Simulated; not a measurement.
## WS₂: stiffness from a series of strains

```xyz
3
Lattice="1.5790 0.9116 6.1633 -1.5790 0.9116 6.1633 0.0000 -1.8233 6.1633" Properties=species:S:1:pos:R:3 pbc="T T T"
W     0.0000    0.0000    0.0000
S     0.0000    0.0000   13.8730
S     0.0000    0.0000   10.7427
```

Atoms are numbered in the order listed.

The cell is COD entry 9012192, as deposited and not checked against the literature; nothing was relaxed.

No spin–orbit coupling, which matters for the heavy atoms here.

Theory: DFT, PBE, all-electron LAPW, scalar-relativistic.

Sampling and basis: a Γ-centred 13×13×13 k mesh, Fermi–Dirac smearing of 0.08 eV, basis error target 0.5 meV/atom, no spin polarisation.

The strain is applied along the Cartesian axes of the cell as listed (the other components stay zero). Fractional coordinates are held (clamped ions).

σ is the change of stress from the unstrained cell, whose pressure is 4.64 GPa (positive in compression); in σ tension is positive, so slopes are stress–strain coefficients at that pressure.

Only quantities that a quadratic follows smoothly over the whole series are listed; rougher ones are left out.

```
    εzz  σzz (GPa)  σxx (GPa)
-0.0300     -10.17      -3.97
-0.0200      -6.63      -2.55
-0.0100      -3.25      -1.23
 0.0000       0.00       0.00
 0.0200       6.09       2.22
 0.0300       8.94       3.22
```

Q: Fit the series and read off the stiffness at zero strain.

A: Least-squares fits y = p0 + p1 x + p2 x² to the rows give σzz (GPa): p1 = 318, p2 = -680; σxx (GPa): p1 = 120, p2 = -420. So C33 = 318 GPa and C13 = 120 GPa, for these axes.

Q: One run, at εzz = 0.0100, is withheld. Predict its row.

A: The fits give 3.12, 1.16; the run gave 3.11, 1.15.

Run times: 7 timed runs behind this (inputs of 3 atoms) took 3.3 to 6.2 min of wall time each (median 5.3 min), on one thread of Arm Neoverse V1 or Intel Xeon Platinum 8488C (Sapphire Rapids), where recorded. Launch command of the longest: `dft run input.yaml --threads 1 --pin off --max-ram 4096MiB --backend cpu --events-out ev --progress --plain --runs-dir out`. Some hosts were shared, so the times are rough. The program was a development build.
